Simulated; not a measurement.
CuO:

```
Cu O
1.0
     2.87950    0.00000    0.00000
     0.03907    2.87928    0.00000
     0.01750    0.01724    5.17634
Cu O
2 2
Direct
  0.00000 0.50000 0.00000
  0.50000 0.00000 0.50000
  0.99842 0.00167 0.74989
  0.00158 0.99833 0.25011
```

The cell comes from a database or a generator and needn't be the stable form of this composition.

Base run:

- Program: an electronic-structure code
- Functional: r2SCAN
- Potentials or basis: built-in PAW
- Cutoff: 500 eV (not typed: the program's choice for these potentials)
- k mesh: 9 × 9 × 5
- Occupations: fermi-dirac, width 0.05 eV
- Spin: no spin polarisation

Its results: band gap on the k mesh none (metal or under the smearing width); pressure -0.7 GPa; largest force 0.012 eV/Å.

Task: The run is repeated on the same cell with these changes: functional from r2SCAN to LDA; cutoff from 500 eV (not typed: the program's choice for these potentials) to 420 eV (not typed: the program's choice for these potentials). What comes out?

Result: Band gap on the k mesh none (metal or under the smearing width); pressure -8.5 GPa; largest force 0.015 eV/Å.

Caveats: the run has no spin polarisation; semilocal functionals often make such compounds metallic where correlation or magnetic order opens a gap, which also shifts bond lengths; the PAW data sets come from PBE, with cores solved anew for the run's functional, which leaves a small shift of forces and pressure.

Wall time of the runs with 4 atoms in the input: LDA band structure, 11 s; r2SCAN band structure, 25 s. They ran on 2 threads of Arm Neoverse V2. Launch command: `dft run input.yaml --threads 2 --pin off --max-ram 5632MiB --backend cpu --events-out ev --progress --plain --runs-dir out`. Each time covers all that its run computed. The hosts were shared, so the times are rough. The program was a development build.
